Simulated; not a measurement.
CuH: what symmetry allows forces and stress to be

```xyz
4
Lattice="3.0130 0.0000 0.0000 -1.5065 2.6094 0.0000 0.0000 0.0000 4.7362" Properties=species:S:1:pos:R:3 pbc="T T T"
Cu    0.0000    1.7396    0.1026
Cu    1.5065    0.8698    2.4708
H     0.0000    1.7396    1.7208
H     1.5065    0.8698    4.0889
```

Method: DFT PBE, scalar-relativistic, plane waves, PAW.

Cutoff 420 eV; k points 15×15×8 on the computed 4-atom cell (Γ-centred); Gaussian smearing, width 0.05 eV; no spin polarisation.

This distorted cell has space group P6_3mc, with 12 operations.

Task: Without a calculation: in which directions can each atom feel a force?

Result: A force must be left unchanged by every operation that keeps its atom in place, so it lies in the space that those operations leave fixed. Atoms that the group maps onto each other feel forces of one size.
```csv
atom,site symmetry,operations at the site,equivalent to atom,allowed force (Cartesian)
Cu1,3m.,6,1,"along (0.00, 0.00, 1.00)"
Cu2,3m.,6,1,"along (0.00, 0.00, 1.00)"
H3,3m.,6,3,"along (0.00, 0.00, 1.00)"
H4,3m.,6,3,"along (0.00, 0.00, 1.00)"
```

That leaves 2 independent force components of 12, tied by 1 condition that the forces sum to zero, so 1 remains. A relaxation in this cell that keeps the symmetry moves the atoms in these directions alone.

Task: And the stress tensor?

Result: It must be invariant under the point group, which leaves 2 independent components: yz, xz, xy vanish; xx = yy.

Task: Do the computed values obey this?

Result: Yes. Forces (eV/Å):
```
Cu1  0.000  0.000 -0.629
Cu2  0.000  0.000 -0.629
H3   0.000  0.000  0.629
H4   0.000  0.000  0.629
```

Stress (GPa, compression positive, xx yy zz yz xz xy): -10.86 -10.86 -5.58 0.00 0.00 0.00. The program imposes the same operations on density, forces and stress, so this confirms the analysis and is no independent test of the calculation.

Run time: the PBE single point behind this (4 atoms in its input) took 26 s of wall time on one thread (processor not recorded). Command: `dft run input.yaml --threads 1 --pin off --max-ram 1331MiB --backend cpu --events-out ev --progress --plain --runs-dir out`. The program was a development build.
